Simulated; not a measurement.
# TePd under changes of volume

One of the cells (21.171 Å³/atom); the others are scaled copies at fixed shape and fractional positions:

```
Te Pd
1.0
     4.15210    0.00000    0.00000
    -2.07605    3.59582    0.00000
     0.00000    0.00000    5.67190
Te Pd
2 2
Direct
  0.66667 0.33333 0.75000
  0.33333 0.66667 0.25000
  0.00000 0.00000 0.50000
  0.00000 0.00000 0.00000
```

```yaml
Program: an electronic-structure code
Functional: PBEsol
Potentials_or_basis: all-electron LAPW, scalar-relativistic
Cutoff: 237 eV (chosen from the basis error)
Basis_error_allowed: 0.002 eV/atom
k_mesh: 7 × 7 × 5
Occupations: fermi-dirac, width 0.05 eV
Spin: no spin polarisation
```

```csv
volume (Å³/atom),energy over the lowest point (meV/atom),pressure (GPa)
19.900,24.82,7.5
20.324,9.21,4.4
20.747,1.23,1.7
21.171,0.00,-0.7
21.594,4.75,-2.8
22.018,?,?
22.441,29.43,-6.3
```

**Question.** What does the run at 22.018 Å³/atom give?

**Answer.** Energy over the lowest point 14.76 meV/atom; pressure -4.7 GPa.

Worked out: A Birch-Murnaghan fit of order 3 (a polynomial in V^(-2/3)) to the other rows has its minimum at 21.04 Å³/atom with B0 = V·E''(V) = 116 GPa and B' = 5.1 at fixed shape and positions, which overstates the stiffness. It gives 14.77 meV/atom at 22.018 Å³/atom, against the run's 14.76, and -dE/dV = -4.7 GPa, against -4.7.

Energies are extrapolated to zero smearing.

The runs don't all hold the same shells in valence.

Timing: 7 timed runs behind this (PBEsol single point; inputs of 4 atoms) needed 13 to 15 s of wall time each (median 14 s), on 2 threads of Arm Neoverse V1. Launch command: `dft run input.yaml --threads 2 --pin off --max-ram 6144MiB --backend cpu --events-out ev --progress --plain --runs-dir out`. The hosts were shared, and the program was a development build.
